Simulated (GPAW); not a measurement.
A calculation with GPAW 26.7.0 of Ga2Cu (ASE script, structure typed inline):

run.py

```python
from ase import Atoms
from ase.dft.bandgap import bandgap
from ase.io import write
from ase.units import GPa
from gpaw import GPAW, PW

atoms = Atoms(['Ga', 'Ga', 'Cu'],
              cell=[[2.83, 0.0, 0.0],
                    [0.0, 2.83, 0.0],
                    [0.0, 0.0, 5.839]],
              scaled_positions=[[0.5, 0.5, 0.705],
                                [0.5, 0.5, 0.295],
                                [0.0, 0.0, 0.0]],
              pbc=True)

calc = GPAW(mode=PW(600),
            xc='PBE',
            kpts={'size': (9, 9, 5), 'gamma': True},
            occupations={'name': 'fermi-dirac', 'width': 0.05},
            nbands=20,
            convergence={'density': 1e-05, 'energy': 1e-05},
            maxiter=150,
            txt='gpaw.txt')
atoms.calc = calc
energy = atoms.get_potential_energy()
forces = atoms.get_forces()
stress = atoms.get_stress()
calc.write('gs.gpw')
write('result.traj', atoms)
print(f'Energy: {energy:.6f} eV')
print('Forces (eV/A):')
print(forces.round(4))
print('Stress (GPa):', (stress / GPa).round(3))
print('Fermi level:', round(calc.get_fermi_level(), 4), 'eV')
print(f'Gap: {bandgap(calc)[0]:.4f} eV, direct: {bandgap(calc, direct=True)[0]:.4f} eV')
```

Potentials or basis: GPAW PAW data sets (gpaw-data 1.2.1), pw.

The run is started by

```console
$ OMP_NUM_THREADS=1 python run.py
```

Q: Write the same calculation in another form: native input, structure from a POSCAR.

A: As run:

The input run.py:

```python
from ase.io import read
from gpaw import PW
from gpaw.dft import DFT

atoms = read('POSCAR')

dft = DFT(atoms,
          mode=PW(600),
          xc='PBE',
          kpts={'size': (9, 9, 5), 'gamma': True},
          occupations={'name': 'fermi-dirac', 'width': 0.05},
          nbands=20,
          convergence={'density': 1e-05, 'energy': 1e-05},
          maxiter=150,
          txt='gpaw.txt')
print(f'Energy: {dft.calculate_energy():.6f} eV')
print('Forces (eV/A):')
print(dft.calculate_forces().round(4))
print('Stress (eV/A^3):', dft.calculate_stress().round(6))
dft.write_gpw_file('gs.gpw')
```

File POSCAR:

```
Ga2Cu
1.0
    2.8300000000      0.0000000000      0.0000000000
    0.0000000000      2.8300000000      0.0000000000
    0.0000000000      0.0000000000      5.8390000000
Ga Cu
2 1
Direct
    0.5000000000      0.5000000000      0.7050000000
    0.5000000000      0.5000000000      0.2950000000
    0.0000000000      0.0000000000      0.0000000000
```

Potentials or basis: GPAW PAW data sets (gpaw-data 1.2.1), pw.

The run is started by

```console
$ OMP_NUM_THREADS=1 python run.py
```

Both were run:

|  | ASE script, structure typed inline | native input, structure from a POSCAR |
| --- | --- | --- |
| Pressure | 2.1 GPa | 2.1 GPa |
| Largest force | 0.977 eV/Å | 0.977 eV/Å |
| Band gap on the k mesh | none (metal or under the smearing width) | none (metal or under the smearing width) |

Keys that steer only the numerical path or the files written may differ.

Caveat: with these Cu and Au data sets, volumes or pressures lay over 1.5 % or 2 GPa off other programs in two to four cells of ten.

Cost: two timed runs behind this (PBE single point; inputs of 3 atoms) took 13 s of wall time each, on one thread of AMD EPYC 9R14 (Zen 4). The hosts were shared, so the times are rough.
